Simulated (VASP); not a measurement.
## CuF2 under changes of volume

One of the cells (17.220 Å³/atom); the others are scaled copies at fixed shape and fractional positions:

```
CELL_PARAMETERS angstrom
3.77183 0.00000 0.00000
0.00000 3.77183 0.00000
0.00000 0.00000 3.63120
ATOMIC_POSITIONS crystal
Cu 0.00000 0.00000 0.00000
F 0.00000 0.50000 0.00000
F 0.50000 0.00000 0.00000
```

The cell comes from a database or a generator and needn't be the stable form of this composition.

```yaml
Program: VASP 6.6.1
Functional: PBEsol
Potentials_or_basis: VASP PAW PBE potentials, release 64 (Cu, F)
Cutoff: 520 eV
k_mesh: 7 × 7 × 7
Occupations: fermi-dirac, width 0.05 eV
Spin: no spin polarisation
```

| volume (Å³/atom) | energy over the lowest point (meV/atom) | pressure (GPa) |
| --- | --- | --- |
| 15.869 | 2.85 | 1.9 |
| 16.207 | 0.00 | 0.2 |
| 16.545 | 0.69 | -1.4 |
| 17.220 | ? | ? |
| 17.558 | 20.14 | -5.1 |
| 17.895 | 31.40 | -6.1 |

Q: What does the run at 17.220 Å³/atom give?

A: Energy over the lowest point 11.10 meV/atom; pressure -4.0 GPa.

Worked out: A Birch-Murnaghan fit of order 3 (a polynomial in V^(-2/3)) to the other rows has its minimum at 16.31 Å³/atom with B0 = V·E''(V) = 78 GPa and B' = 4.6 at fixed shape and positions, which overstates the stiffness. It gives 11.07 meV/atom at 17.220 Å³/atom, against the run's 11.10, and -dE/dV = -3.7 GPa, against -4.0.

Energies are extrapolated to zero smearing.

Caveats: the PAW data sets were made with another functional, which shifts forces and pressure a little; an odd number of electrons without spin polarisation forces a metal; a magnetic or distorted state may lie lower; the run has no spin polarisation.

Timing: 5 timed runs behind this (PBEsol equation of state; inputs of 3 atoms) took 28 to 32 s of wall time each (median 29 s), on one MPI rank of Intel Xeon Platinum 8259CL (Skylake/Cascade Lake). Launch command: `mpirun -np 1 vasp_std > vasp.out`. The hosts were shared, so the times are rough.
